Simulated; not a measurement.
MnCl2 (Scacchite):

```
CELL_PARAMETERS angstrom
1.84300 1.06406 5.82333
-1.84300 1.06406 5.82333
0.00000 -2.12811 5.82333
ATOMIC_POSITIONS crystal
Mn 0.00000 0.00000 0.00000
Cl 0.75000 0.75000 0.75000
Cl 0.25000 0.25000 0.25000
```

Base run:

| Property | Result |
| --- | --- |
| Program | unnamed code |
| Functional | HSE06 form with a typed share of exact exchange |
| Potentials or basis | built-in PAW |
| Cutoff | 420 eV (not typed: the program's choice for these potentials) |
| k mesh | 5 × 5 × 5 |
| Occupations | fermi-dirac, width 0.05 eV |
| Spin | collinear spin, ferromagnetic start |
| Starting moments | [4.0, 0.0, 0.0] μB |

Its results: band gap on the k mesh 4.34 eV, indirect (least direct gap 4.43 eV); pressure -0.7 GPa; net moment 5.00 μB per cell; site moments Mn +4.54; Cl +0.08 μB; largest force 0.565 eV/Å.

Question: After a change of settings the same cell gave: band gap on the k mesh 4.82 eV, indirect (least direct gap 4.91 eV); pressure -0.8 GPa; net moment 5.00 μB per cell; site moments Mn +4.54; Cl +0.08 μB; largest force 0.575 eV/Å. Which change was it?
A. screening (1/å) from 0.3 to 0.2
B. screening (1/å) from 0.3 to 0.15
C. screening (1/å) from 0.3 to 0.1
D. screening (1/å) from 0.3 to 0.6

Answer: B.

Caveats: the magnetic or orbital state may not be the lowest; odd divisions of the mesh miss points on the zone boundary, where band edges often lie, so the gap on the mesh can be too wide; the cell's inner coordinates are idealised or old, which leaves forces on the atoms; a cell with one magnetic atom can't hold antiferromagnetic order, which such compounds often take; the PAW data sets come from PBE, with cores solved anew for the run's functional, which leaves a small shift of forces and pressure; the thresholds are loose for stress.

Cost: 6 timed runs behind this (inputs of 3 atoms) needed 48 s to 1.9 min of wall time each (median 1.8 min), on 2 threads of Intel Xeon 6975P-C (Granite Rapids). Launch command: `dft run input.yaml --threads 2 --pin off --max-ram 5632MiB --backend cpu --events-out ev --progress --plain --runs-dir out`. The hosts were shared, so the times are rough. The program was a development build.
